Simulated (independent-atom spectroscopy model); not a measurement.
Simulated without chemical shifts from Dirac-Slater cross sections, dipole angular factors and TPP-2M paths; analyser transmission is flat. The TPP-2M gap parameter is set to 0, which shortens the paths if the solid is an insulator. At this photon energy non-dipole terms are ignored and TPP-2M is extrapolated. Listed are full shells bound by more than 14 eV, with kinetic energy above 150 eV and area above 1 % of the strongest (a doublet is listed only if both partners pass the cuts on binding and kinetic energy, and then whole if its stronger partner passes 1 %); Auger lines and the 2s levels of N, O and F are left out, and shallow levels are bands in real solids. Conditions: photon energy 2984.3 eV, 54.7° between source and analyser; density 9.489 g/cm³.

Q: Every element of the compound shows at least one peak. Which elements are present, and in what ratio?

```
binding energy (eV)  relative intensity
               26.7                 3.0
               33.6                 1.6
               40.4                 4.7
               41.9                 3.3
               57.3                 1.6
              103.3                12.0
              169.4                 4.0
              196.3                26.1
              206.1                18.7
              359.2                20.8
              412.4                10.2
              506.8                 8.1
              573.0                29.5
              583.4                20.7
              820.8                33.8
              870.8                17.4
             1006.0                13.3
             1589.0               100.0
             1639.0                69.2
             2024.0                40.7
             2264.0                14.9
             2491.0                 7.9
```

In this model the signal per atom, relative to the largest, is 1.00 for the peak at 1589.0, 0.338 for the peak at 820.8.

A: LuTe. Assignments: 26.7 Lu 5p3/2, 33.6 Lu 5p1/2, 40.4 Te 4d5/2, 41.9 Te 4d3/2, 57.3 Lu 5s, 103.3 Te 4p, 169.4 Te 4s, 196.3 Lu 4d5/2, 206.1 Lu 4d3/2, 359.2 Lu 4p3/2, 412.4 Lu 4p1/2, 506.8 Lu 4s, 573.0 Te 3d5/2, 583.4 Te 3d3/2, 820.8 Te 3p3/2, 870.8 Te 3p1/2, 1006.0 Te 3s, 1589.0 Lu 3d5/2, 1639.0 Lu 3d3/2, 2024.0 Lu 3p3/2, 2264.0 Lu 3p1/2, 2491.0 Lu 3s. Intensity over signal per atom gives Lu 100.0/1.00 ≈ 100, Te 33.8/0.338 ≈ 100, in the ratio 1 : 1.
